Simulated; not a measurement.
The system is Ta2O5.

```
CELL_PARAMETERS angstrom
-2.65173 2.65173 4.79352
2.65173 -2.65173 4.79352
2.65173 2.65173 -4.79352
ATOMIC_POSITIONS crystal
Ta 0.80191 0.80191 0.00000
Ta 0.19809 0.19809 0.00000
O 0.50000 0.50000 0.50000
O 0.00000 0.00000 0.50000
O 0.00000 0.50000 0.00000
O 0.50000 0.00000 0.00000
O 0.00000 0.00000 0.00000
```

The cell comes from a database or a generator and needn't be the stable form of this composition.

Base run:

| Item | Value |
| --- | --- |
| Program | unnamed code |
| Functional | PBEsol |
| Potentials or basis | built-in PAW |
| Cutoff | 420 eV (not typed: the program's choice for these potentials) |
| k mesh | 7 × 7 × 7 |
| Occupations | fermi-dirac, width 0.05 eV |
| Spin | spin-orbit coupling, no magnetisation |

Its results: band gap on the k mesh 1.55 eV, direct; pressure -4.4 GPa; largest force 0.101 eV/Å.

**Question.** The run is repeated on the same cell with these changes: functional from PBEsol to r2SCAN; cutoff from 420 eV (not typed: the program's choice for these potentials) to 500 eV (not typed: the program's choice for these potentials); spin from spin-orbit coupling, no magnetisation to no spin polarisation; potential files from those of the base run to others of the same set. What comes out?

**Answer.** Band gap on the k mesh 2.12 eV, direct; pressure -4.3 GPa; largest force 0.046 eV/Å.

Several settings changed at once, so the effect can't be laid on one alone.

Caveats: the PAW data sets come from PBE, with cores solved anew for the run's functional, which leaves a small shift of forces and pressure; spin-orbit coupling is left out, which moves the levels of the heavy elements (some runs).

Wall-clock times with 7 atoms in the input: r2SCAN band structure, 15 s; PBEsol band structure with spin-orbit coupling, 2.3 min. They ran on 4 threads of Arm Neoverse V2. Launch command: `dft run input.yaml --threads 4 --pin off --max-ram 11264MiB --backend cpu --events-out ev --progress --plain --runs-dir out`. Each time covers all that its run computed. The hosts were shared with other jobs. The program was a development build.
